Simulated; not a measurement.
## A run on TiAl₃ that went wrong

The input below was meant for crystalline TiAl₃, with r2SCAN, plane waves and PAW.

```yaml
crystal:
  lattice:
    - [1.5026917558, 0.0, 0.0]
    - [0.0, 2.4772172397, 0.0]
    - [0.0, 0.0, 2.5933599493]
  atoms:
    - { symbol: Ti, position: [0.0, 0.5, 0.165916] }
    - { symbol: Al, position: [0.5, 0.5, 0.667271] }
    - { symbol: Al, position: [0.5, 0.0, 0.330912] }
    - { symbol: Al, position: [0.0, 0.0, 0.8359] }
basis:
  ecutwfc: 500
kpoints:
  mp_grid: { grid: [14, 10, 10] }
hamiltonian:
  xc: r2scan
scf:
  occupations: { method: gaussian, width: 0.1 }
  max_iter: 90
output:
  forces: true
  stress: true
  eigenvalues: true
```

Command:

```bash
dft run input.yaml --threads 1 --pin off --max-ram 2560MiB --backend cpu --events-out ev --progress --plain --runs-dir out
```

Output, shortened (HF is the Harris–Foulkes energy, dr2 the density residual in eV):

```text
Pseudopotential: Ti, paw, valence charge 12, recommended cutoff 500 eV (meta_gga)
Pseudopotential: Al, paw, valence charge 3, recommended cutoff 500 eV (meta_gga)
Crystal: 4 atoms, lattice volume = 9.654 Å³
Basis set: ecut = 500 eV, 257 PW (Γ), exchange–correlation on 48×80×80 points (64 copies of the dense FFT grid, shifted against one another)
Bands: 15, of which v1, the nominal top of the filled ones, is band 11 counted from 1 (10 counted from 0)
Symmetry: 4 space group operations
Space group: Pmm2 (ITA 25), of the structure as read, at distance tolerance 2.1e-5 Å
k-points: 288 of 1400 (time reversal used)
PAW frozen core: Ti, regenerated for the run's functional (the file was generated under x = pbe(κ = 0.804, μ = 0.2195), c = pbe(β = 0.0667))
PAW frozen core: Al, regenerated for the run's functional (the file was generated under x = pbe(κ = 0.804, μ = 0.2195), c = pbe(β = 0.0667))
Initial density: superposition of atomic densities, corrected by the library's trained network
SCF iter   1: HF=-3992.415054 eV  Δρ=1.68e0  dr2=2.97e2  dr2_τ=2.45e1
SCF iter   2: HF=-3915.636581 eV  Δρ=6.73e-1  dr2=4.40e1  dr2_τ=3.46e0
SCF iter   3: HF=-3906.052328 eV  Δρ=2.19e-1  dr2=3.00e0  dr2_τ=6.70e-1
SCF iter   4: HF=-3906.892409 eV  Δρ=1.11e-1  dr2=1.12e0  dr2_τ=1.28e-1
   ...
SCF iter   8: HF=-3906.635956 eV  Δρ=4.53e-4  dr2=1.46e-5  dr2_τ=3.33e-6
SCF iter   9: HF=-3906.635960 eV  Δρ=1.37e-4  dr2=9.71e-7  dr2_τ=2.26e-7
SCF iter  10: F=-3906.635960 eV  HF=-3906.635960 eV  Δρ=1.83e-5  dr2=7.91e-9  dr2_τ=4.04e-9
Error: refused after 10 iterations: one_centre_occupation = 2.41e0 (threshold 2.00e0); read on the Al atom at site 1 (counted from 0), in its partial waves of l = 2. The loop had accepted its state. The figure is how many electrons the atom's PAW partial-wave expansion lays in one spin orbital inside its sphere …
```

Task: Which fault does the input hold?
A. Lattice vectors converted from bohr twice
B. Fixed occupations on a metal
C. Cartesian positions typed as fractional ones
D. A cutoff far under the potentials' need
E. A cutoff meant in rydberg typed as eV

Result: A. Every length is 0.529 of its true value, so the cell is crushed to 15 % of its volume. The cure is the vectors in angstrom.

Fix (which also takes the iteration limit of the reference run):

```diff
 crystal:
   lattice:
-    - [1.5026917558, 0.0, 0.0]
-    - [0.0, 2.4772172397, 0.0]
-    - [0.0, 0.0, 2.5933599493]
+    - [2.839677, 0.0, 0.0]
+    - [0.0, 4.681264, 0.0]
+    - [0.0, 0.0, 4.900742]
 scf:
-  max_iter: 90
```

The mended run converges, with a pressure of -2.17 GPa, a largest force of 0.040 eV/Å, no gap.

Time of the mended run: 2 min on 1 thread of Intel(R) Xeon(R) Processor @ 2.50GHz (Skylake/Cascade Lake) (shared host), peak memory 0.76 GiB.

This form isn't the usual stable structure of the compound.